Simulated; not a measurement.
MgSe:

```
CELL_PARAMETERS angstrom
0.00000 2.72550 2.72550
2.72550 0.00000 2.72550
2.72550 2.72550 0.00000
ATOMIC_POSITIONS crystal
Se 0.50000 0.50000 0.50000
Mg 0.00000 0.00000 0.00000
```

Base run:

| Item | Value |
| --- | --- |
| Program | unnamed code |
| Functional | PBE |
| Potentials or basis | all-electron LAPW, scalar-relativistic |
| Cutoff | 174 eV |
| Density cutoff | 694 eV |
| Basis error allowed | 0.002 eV/atom |
| k mesh | 5 × 5 × 5 |
| Occupations | fermi-dirac, width 0.02 eV |
| Spin | no spin polarisation |

Its results: band gap on the k mesh 2.22 eV, indirect (least direct gap 2.60 eV); pressure 2.1 GPa.

Question: The run is repeated on the same cell with these changes: k mesh from 5 × 5 × 5 to 4 × 4 × 4; occupations from fermi-dirac, width 0.02 eV to fermi-dirac, width 0.06 eV. What comes out?

Answer: Band gap on the k mesh 1.79 eV, indirect (least direct gap 2.59 eV); pressure 2.5 GPa.

Caveats: some runs use coarse meshes; an odd mesh through Γ misses points on the zone boundary, where band edges often lie (some runs).

Not every run made on this cell is shown here.

Of two timed runs behind this (PBE single point; inputs of 2 atoms), the shorter took 1.7 s of wall time and the longer 1.9 s, on one thread of Arm Neoverse V2 or Intel Xeon 6975P-C (Granite Rapids). The hosts were shared with other jobs. The program was a development build.
